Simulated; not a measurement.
## AlAs stretched along one axis: stress and gap

Cell: an entry of the Crystallography Open Database (COD), whose atoms a relaxation with PBE at fixed cell left in place.

```
CELL_PARAMETERS angstrom
0.00000 2.83040 2.83040
2.83040 0.00000 2.83040
2.83040 2.83040 0.00000
ATOMIC_POSITIONS crystal
Al 0.00000 0.00000 0.00000
As 0.25000 0.25000 0.25000
```

Sites (sets of like atoms) are named by element and the number of their first atom in this list.

Computed with an electronic-structure code: DFT, PBE, plane waves and PAW, scalar-relativistic, 420 eV cutoff, Γ-centred 13×13×13 k-points, Fermi–Dirac smearing 0.02 eV.

The cell is stretched along z (the third Cartesian axis of the run's cell), x and y held, and the ions relax again each time. Tension counts as positive.

| strain along z (%) | stress along z (GPa) | stress along x (GPa) | gap on the k-mesh (eV) |
| --- | --- | --- | --- |
| -3 | -6.1 | -4.6 | 1.23 |
| -2 | -4.9 | -3.9 | 1.31 |
| -1 | -3.7 | -3.2 | 1.40 |
| 0 | -2.6 | -2.6 | 1.48 |
| +1 | -1.5 | -2.0 | 1.46 |
| +2 | ? | ? | ? |
| +3 | 0.8 | -1.0 | 1.43 |

(1) Estimate the row at +2 % from the others.

## Answers

(1) stress along z (GPa): -0.3; stress along x (GPa): -1.5; gap on the k-mesh (eV): 1.45. Worked: parabolas through the other 6 rows give -0.3 and -1.5 GPa at +2 %. Their slopes at zero strain are 114 GPa (C₁₁) and 60 GPa (C₁₂). They hold at this cell, where the calculated pressure is 2.6 GPa. The gap follows one line under compression (82 meV per per cent of strain) and another under tension (-16), as when strain splits band edges that were equal; the line on its own side gives 1.45 eV for the withheld row.

PBE gaps are too small, by a third to a half in many semiconductors; their changes with strain are better.

All values belong to this cell and structure model.

Cost: 7 timed runs behind this (inputs of 2 atoms) took 4.9 to 11 s of wall time each (median 7.7 s), on one thread of Intel Xeon 6975P-C (Granite Rapids). Launch command: `dft run input.yaml --threads 1 --pin off --max-ram 3072MiB --backend cpu --events-out ev --progress --plain --runs-dir out`. The hosts were shared, so the times are rough. The program was a development build.
